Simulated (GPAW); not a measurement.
# MnV (Pm-3m) in GPAW: convergence with density grid spacing (A)

Aim: find how far density grid spacing (A) must go before the results for MnV settle, at PBE. This setting moves, with any that are tied to it; all else stays.

Everything below comes from runs of GPAW 26.7.0. Logs are shortened: lines on timing, memory, paths and dates and some standing lists are left out, and cuts for length are marked. The log counts tension as positive stress, the text compression.

## 1. The structure

Symmetry: Pm-3m, No. 221, cubic system. The conventional cell has a = 2.900 Å, b = 2.900 Å, c = 2.900 Å, α = 90.00°, β = 90.00°, γ = 90.00°. Mn (site symmetry m-3m) is surrounded by 8 V at 2.51 Å. Around V (site symmetry m-3m) lie 8 Mn at 2.51 Å.

## 2. With density grid spacing (A) 0.24

run.py

```python
from ase import Atoms
from ase.dft.bandgap import bandgap
from ase.io import write
from ase.units import GPa
from gpaw import GPAW, PW

atoms = Atoms(['Mn', 'V'],
              cell=[[2.9, 0.0, 0.0],
                    [0.0, 2.9, 0.0],
                    [0.0, 0.0, 2.9]],
              scaled_positions=[[0.0, 0.0, 0.0],
                                [0.5, 0.5, 0.5]],
              pbc=True)
atoms.set_initial_magnetic_moments([4.0, 2.0])

calc = GPAW(mode=PW(600),
            h=0.24,
            xc='PBE',
            kpts={'size': (7, 7, 7), 'gamma': True},
            occupations={'name': 'fermi-dirac', 'width': 0.05},
            nbands=27,
            convergence={'density': 1e-05, 'energy': 1e-05},
            maxiter=100,
            txt='gpaw.txt')
atoms.calc = calc
energy = atoms.get_potential_energy()
forces = atoms.get_forces()
stress = atoms.get_stress()
calc.write('gs.gpw')
write('result.traj', atoms)
print(f'Energy: {energy:.6f} eV')
print('Forces (eV/A):')
print(forces.round(4))
print('Stress (GPa):', (stress / GPa).round(3))
print('Moments:', calc.get_magnetic_moments().round(3))
print('Fermi level:', round(calc.get_fermi_level(), 4), 'eV')
print(f'Gap: {bandgap(calc)[0]:.4f} eV, direct: {bandgap(calc, direct=True)[0]:.4f} eV')
```

Potentials or basis: GPAW PAW data sets (gpaw-data 1.2.1), pw.

Run with:

```console
> OMP_NUM_THREADS=1 python run.py
```

gpaw.txt:

```text
__  _  _
 | _ |_)|_||  |
 |__||  | ||/\| - 26.7.0

Input parameters:
  mode=PW(ecut=600.0),
  convergence={'density': 1e-05, 'energy': 1e-05},
  h=0.24,
  kpts=MonkhorstPack(size=(7, 7, 7), gamma=True),
  maxiter=100,
  nbands=27,
  occupations=Occupations(name='fermi-dirac', width=0.05),
  xc=XC(name='PBE')

Diagonalizing LCAO Hamiltonian
Converting LCAO to pw mode
   .------.
  /|      |
 * |      |
 | | V    |
 | .------.
 |/      /
 Mn-----*

Atoms  # Å, Bohr magnetons
|   | symbol |        x |        y |        z |    initial magnetic moments |
|---|--------|----------|----------|----------|-----------------------------|
| 0 |     Mn | 0.000000 | 0.000000 | 0.000000 | ( 0.0000,  0.0000,  4.0000) |
| 1 |      V | 1.450000 | 1.450000 | 1.450000 | ( 0.0000,  0.0000,  2.0000) |

Unit cell  # Å
| periodic |        x |        y |        z |  lengths |    angles |
|----------|----------|----------|----------|----------|-----------|
|      yes | 2.900000 | 0.000000 | 0.000000 | 2.900000 | 90.000000 |
|      yes | 0.000000 | 2.900000 | 0.000000 | 2.900000 | 90.000000 |
|      yes | 0.000000 | 0.000000 | 2.900000 | 2.900000 | 90.000000 |

Number of symmetries: 48
Symmetry operations  # r_c * U_cc + t_c -> r_c
|    | kind |            matrix            |
|----|------|------------------------------|
|  0 |  E   |  1, 0, 0,  0, 1, 0,  0, 0, 1 |
|  1 |  σ   |  1, 0, 0,  0, 1, 0,  0, 0,-1 |
|  2 |  σ   |  1, 0, 0,  0, 0, 1,  0, 1, 0 |
|  3 |  C4  |  1, 0, 0,  0, 0, 1,  0,-1, 0 |
|  4 |  C4  |  1, 0, 0,  0, 0,-1,  0, 1, 0 |
|  5 |  σ   |  1, 0, 0,  0, 0,-1,  0,-1, 0 |
|  6 |  σ   |  1, 0, 0,  0,-1, 0,  0, 0, 1 |
|  7 |  C2  |  1, 0, 0,  0,-1, 0,  0, 0,-1 |
|  8 |  σ   |  0, 1, 0,  1, 0, 0,  0, 0, 1 |
|  9 |  C2  |  0, 1, 0,  1, 0, 0,  0, 0,-1 |
| 10 |  C3  |  0, 1, 0,  0, 0, 1,  1, 0, 0 |
| 11 |  S6  |  0, 1, 0,  0, 0, 1, -1, 0, 0 |
| 12 |  S6  |  0, 1, 0,  0, 0,-1,  1, 0, 0 |
| 13 |  C3  |  0, 1, 0,  0, 0,-1, -1, 0, 0 |
| 14 |  C4  |  0, 1, 0, -1, 0, 0,  0, 0, 1 |
| 15 |  S4  |  0, 1, 0, -1, 0, 0,  0, 0,-1 |
| 16 |  C3  |  0, 0, 1,  1, 0, 0,  0, 1, 0 |
| 17 |  S6  |  0, 0, 1,  1, 0, 0,  0,-1, 0 |
| 18 |  σ   |  0, 0, 1,  0, 1, 0,  1, 0, 0 |
| 19 |  C4  |  0, 0, 1,  0, 1, 0, -1, 0, 0 |
| 20 |  C2  |  0, 0, 1,  0,-1, 0,  1, 0, 0 |
| 21 |  S4  |  0, 0, 1,  0,-1, 0, -1, 0, 0 |
| 22 |  S6  |  0, 0, 1, -1, 0, 0,  0, 1, 0 |
| 23 |  C3  |  0, 0, 1, -1, 0, 0,  0,-1, 0 |
| 24 |  S6  |  0, 0,-1,  1, 0, 0,  0, 1, 0 |
| 25 |  C3  |  0, 0,-1,  1, 0, 0,  0,-1, 0 |
| 26 |  C4  |  0, 0,-1,  0, 1, 0,  1, 0, 0 |
| 27 |  σ   |  0, 0,-1,  0, 1, 0, -1, 0, 0 |
| 28 |  S4  |  0, 0,-1,  0,-1, 0,  1, 0, 0 |
| 29 |  C2  |  0, 0,-1,  0,-1, 0, -1, 0, 0 |
| 30 |  C3  |  0, 0,-1, -1, 0, 0,  0, 1, 0 |
| 31 |  S6  |  0, 0,-1, -1, 0, 0,  0,-1, 0 |
| 32 |  C4  |  0,-1, 0,  1, 0, 0,  0, 0, 1 |
| 33 |  S4  |  0,-1, 0,  1, 0, 0,  0, 0,-1 |
| 34 |  S6  |  0,-1, 0,  0, 0, 1,  1, 0, 0 |
| 35 |  C3  |  0,-1, 0,  0, 0, 1, -1, 0, 0 |
| 36 |  C3  |  0,-1, 0,  0, 0,-1,  1, 0, 0 |
| 37 |  S6  |  0,-1, 0,  0, 0,-1, -1, 0, 0 |
| 38 |  σ   |  0,-1, 0, -1, 0, 0,  0, 0, 1 |
| 39 |  C2  |  0,-1, 0, -1, 0, 0,  0, 0,-1 |
| 40 |  σ   | -1, 0, 0,  0, 1, 0,  0, 0, 1 |
| 41 |  C2  | -1, 0, 0,  0, 1, 0,  0, 0,-1 |
| 42 |  C2  | -1, 0, 0,  0, 0, 1,  0, 1, 0 |
[... 95 lines left out ...]
    |   4s |  2.000 |      -4.702 |    1.254 |
    |   3p |  6.000 |     -44.043 |    1.281 |
    |   4p |  0.000 |      -1.444 |    1.281 |
    |   3d |  3.000 |      -5.164 |    1.169 |
    |    d |        |      22.047 |    1.169 |

    Using partial waves for V as LCAO basis

Reference energy: -57334.583635  # eV

eigensolver:
  PPCG
  Converge bands: occupied
  niter=2

density mixing:
  MSR1-Mixer
  Pratt-step length: 0.05
  Maximum mixing coefficient: 0.75
  Old densities: 10
  SVD Regularization: 0.005
  Good broyden scale: 1.0
  Trust region scale: 1.0
  Backstep threshold: 4.0
  History deletion threshold: 6.0
  Fourier metric: weight=20.0, sigma=0.015

occupation numbers:
  Fermi-Dirac:
    width: 0.0500  # eV

poisson solver:
  ecut: 4800.0  # eV

xc functional:
  name: PBE with 2 nearest neighbor stencil

convergence criteria:
- Maximum integral of absolute [dens]ity change: 1e-05 electrons / valence electron
- Maximum [total energy] change in last 3 cyles: 1e-05 eV / valence electron
- Maximum integral of absolute [eigenst]ate change: 4e-08 eV^2 / valence electron
maximum number of iterations: 100

SCF iterations
|iter     | |      energy | eigst |  dens |  magmom |
|---------|-|-------------|-------|-------|---------|
|iter:   1| |  -17.168018 | +0.34 |       |  +6.0158|
|iter:   2| |  -16.996632 | -2.52 | -0.73 |  +5.8279|
|iter:   3| |  -18.854003 | -1.85 | -0.78 |  +4.3093|
|iter:   4| |  -18.347058 | -2.14 | -0.69 |  +2.9405|
|iter:   5| |  -19.544443 | -2.14 | -0.90 |  +0.8984|
|iter:   6| |  -18.729478 | -2.50 | -0.94 |  -0.5598|
|iter:   7| |  -18.766234 | -3.67 | -1.63 |  +0.0702|
|iter:   8| |  -18.773717 | -3.63 | -2.20 |  +0.0599|
|iter:   9| |  -18.773755 | -4.59 | -2.33 |  +0.2335|
|iter:  10| |  -18.777340 | -3.78 | -2.32 |  +0.1194|
|iter:  11| |  -18.777693 | -3.87 | -2.31 |  +0.1230|
|iter:  12| |  -18.782966 | -3.73 | -2.37 |  +0.0915|
|iter:  13| |  -18.783859 | -4.33 | -2.59 |  +0.0200|
|iter:  14| |  -18.784001 | -4.91 | -3.14 |  +0.0061|
|iter:  15| |  -18.784026c| -5.54 | -3.37 |  -0.0022|
|iter:  16| |  -18.784024c| -6.96 | -3.86 |  -0.0002|
|iter:  17| |  -18.784023c| -8.14c| -4.32 |  +0.0001|
|iter:  18| |  -18.784023c| -8.38c| -5.14c|  +0.0001|

Converged in 18 steps
Energy contributions relative to reference atoms: (reference = -57334.583635)

Energy contributions:
  Kinetic:          -6.996610
  Coulomb:           4.202853
  Zero:              0.383079
  External:          0.000000
  Xc:              -16.369533
  Entropy:          -0.007625
  Spinorbit:         0.000000
  ----------------------------
  Free energy:     -18.787836
  Extrapolated:    -18.784023

dipole moment: (-6.647205, -6.647205, -6.647205)  # |e|*Ang

Total magnetic moment: (0.000000, 0.000000, 0.000080)

Local magnetic moments
|        x |        y |        z |
|----------|----------|----------|
| 0.000000 | 0.000000 | 0.000080 |  # Mn   0
| 0.000000 | 0.000000 | 0.000012 |  # V    1

Fermi level: 10.237
Eigenvalues  # (at kpt = [0.000, 0.000, 0.000])
| band index |      eig [eV] | occ [0-1] |      eig [eV] | occ [0-1] |
|------------|---------------|-----------|---------------|-----------|
|          0 |       -68.875 |     1.000 |       -68.875 |     1.000 |
|        ... |               |           |               |           |
|          6 |       -27.874 |     1.000 |       -27.874 |     1.000 |
|          7 |       -27.874 |     1.000 |       -27.874 |     1.000 |
|          8 |         2.620 |     1.000 |         2.619 |     1.000 |
|          9 |         6.288 |     1.000 |         6.288 |     1.000 |
|         10 |         6.288 |     1.000 |         6.288 |     1.000 |
|         11 |         9.396 |     1.000 |         9.396 |     1.000 |
[... 8 lines left out ...]
|         20 |        20.376 |     0.000 |        20.376 |     0.000 |
|         21 |        20.376 |     0.000 |        20.376 |     0.000 |
|        ... |               |           |               |           |
|         26 |        32.744 |     0.000 |        32.744 |     0.000 |

No gap
No difference between direct/indirect transitions

Forces  # eV/Ang
|        x |        y |        z |
|----------|----------|----------|
| -0.00000 | -0.00000 | -0.00000 |  # Mn   0
| -0.00000 | -0.00000 | -0.00000 |  # V    1

Stress tensor  # eV/Ang^3
|        x |        y |        z |
|----------|----------|----------|
| 0.031153 | 0.000000 | 0.000000 |
| 0.000000 | 0.031153 | 0.000000 |
| 0.000000 | 0.000000 | 0.031153 |

# Writing to gs.gpw (mode='')
```

stdout:

```text
Energy: -18.784023 eV
Forces (eV/A):
[[-0. -0. -0.]
 [-0. -0. -0.]]
Stress (GPa): [4.991 4.991 4.991 0.    0.    0.   ]
Moments: [0. 0.]
Fermi level: 10.2369 eV
Gap: 0.0000 eV, direct: 0.0000 eV
```

It took 20 s on 1 thread of Arm Neoverse V2, shared host; peak memory 0.15 GiB.

What came out:

```
Free energy            : -18.7878 eV
Pressure               : -5.0 GPa
Band gap on the k mesh : none (metal or under the smearing width)
Net moment             : 0.00 μB per cell
```

## 3. With density grid spacing (A) 0.2

Changes to run.py since step 2:

```diff
@@ -16,3 +16,3 @@
 calc = GPAW(mode=PW(600),
-            h=0.24,
+            h=0.2,
             xc='PBE',
```

Potentials or basis: GPAW PAW data sets (gpaw-data 1.2.1), pw.

Run with:

```console
> OMP_NUM_THREADS=1 python run.py
```

It took 21 s on 1 thread of Arm Neoverse V2, shared host; peak memory 0.15 GiB.

What came out:

```yaml
Free_energy: -18.7879 eV
Pressure: -5.0 GPa
Band_gap_on_the_k_mesh: none (metal or under the smearing width)
Net_moment: 0.00 μB per cell
```

## 4. With density grid spacing (A) 0.17

Changes to run.py since step 3:

```diff
@@ -16,3 +16,3 @@
 calc = GPAW(mode=PW(600),
-            h=0.2,
+            h=0.17,
             xc='PBE',
```

Run with:

```console
> OMP_NUM_THREADS=1 python run.py
```

Wall time 32 s (1 thread of Arm Neoverse V2, shared host); peak memory 0.16 GiB.

What came out:

| Property | Result |
| --- | --- |
| Free energy | -18.7882 eV |
| Pressure | -5.0 GPa |
| Band gap on the k mesh | none (metal or under the smearing width) |
| Net moment | 0.00 μB per cell |

## 5. With density grid spacing (A) 0.15

Changes to run.py since step 4:

```diff
@@ -16,3 +16,3 @@
 calc = GPAW(mode=PW(600),
-            h=0.17,
+            h=0.15,
             xc='PBE',
```

Run with:

```console
> OMP_NUM_THREADS=1 python run.py
```

It took 28 s on 1 thread of Arm Neoverse V2, shared host; peak memory 0.17 GiB.

It converged, with:

| Item | Value |
| --- | --- |
| Free energy | -18.7882 eV |
| Pressure | -5.0 GPa |
| Band gap on the k mesh | none (metal or under the smearing width) |
| Net moment | 0.00 μB per cell |

## 6. With density grid spacing (A) 0.13

Changes to run.py since step 5:

```diff
@@ -16,3 +16,3 @@
 calc = GPAW(mode=PW(600),
-            h=0.15,
+            h=0.13,
             xc='PBE',
```

Potentials or basis: GPAW PAW data sets (gpaw-data 1.2.1), pw.

Run with:

```console
> OMP_NUM_THREADS=1 python run.py
```

Wall time 49 s (1 thread of Arm Neoverse V2, shared host); peak memory 0.19 GiB.

Results (log left out):

| Item | Value |
| --- | --- |
| Free energy | -18.7883 eV |
| Pressure | -5.0 GPa |
| Band gap on the k mesh | none (metal or under the smearing width) |
| Net moment | 0.00 μB per cell |

## 7. With density grid spacing (A) 0.11

Changes to run.py since step 6:

```diff
@@ -16,3 +16,3 @@
 calc = GPAW(mode=PW(600),
-            h=0.13,
+            h=0.11,
             xc='PBE',
```

Run with:

```console
> OMP_NUM_THREADS=1 python run.py
```

Run time: 67 s. Hardware: 1 thread of Arm Neoverse V2, shared host; peak memory 0.22 GiB.

It converged, with:

| Property | Result |
| --- | --- |
| Free energy | -18.7883 eV |
| Pressure | -5.0 GPa |
| Band gap on the k mesh | none (metal or under the smearing width) |
| Net moment | 0.00 μB per cell |

## 8. With density grid spacing (A) 0.09

Changes to run.py since step 7:

```diff
@@ -16,3 +16,3 @@
 calc = GPAW(mode=PW(600),
-            h=0.11,
+            h=0.09,
             xc='PBE',
```

Run with:

```console
> OMP_NUM_THREADS=1 python run.py
```

Wall time 2.5 min (1 thread of Arm Neoverse V2, shared host); peak memory 0.32 GiB.

The run converged. Its results:

```
Free energy            : -18.7883 eV
Pressure               : -5.0 GPa
Band gap on the k mesh : none (metal or under the smearing width)
Net moment             : 0.00 μB per cell
```

## 9. The series at a glance

| density grid spacing (A) | energy less the tightest run, at zero smearing (meV/atom) | SCF cycles | CPU time (s) | peak memory (GiB) |
| --- | --- | --- | --- | --- |
| 0.24 | 0.25 | 18 | 20 | 0.15 |
| 0.2 | 0.20 | 18 | 21 | 0.15 |
| 0.17 | 0.09 | 18 | 32 | 0.16 |
| 0.15 | 0.06 | 18 | 28 | 0.17 |
| 0.13 | 0.02 | 18 | 49 | 0.19 |
| 0.11 | 0.01 | 18 | 67 | 0.22 |
| 0.09 | 0.00 | 18 | 150 | 0.32 |

Against the tightest run, the energy stays within 1 meV/atom from 0.24 on. The tightest run that finished is the yardstick and may itself not be fully converged.

Caveats: the starting moments collapsed, and a magnetic state may lie lower.
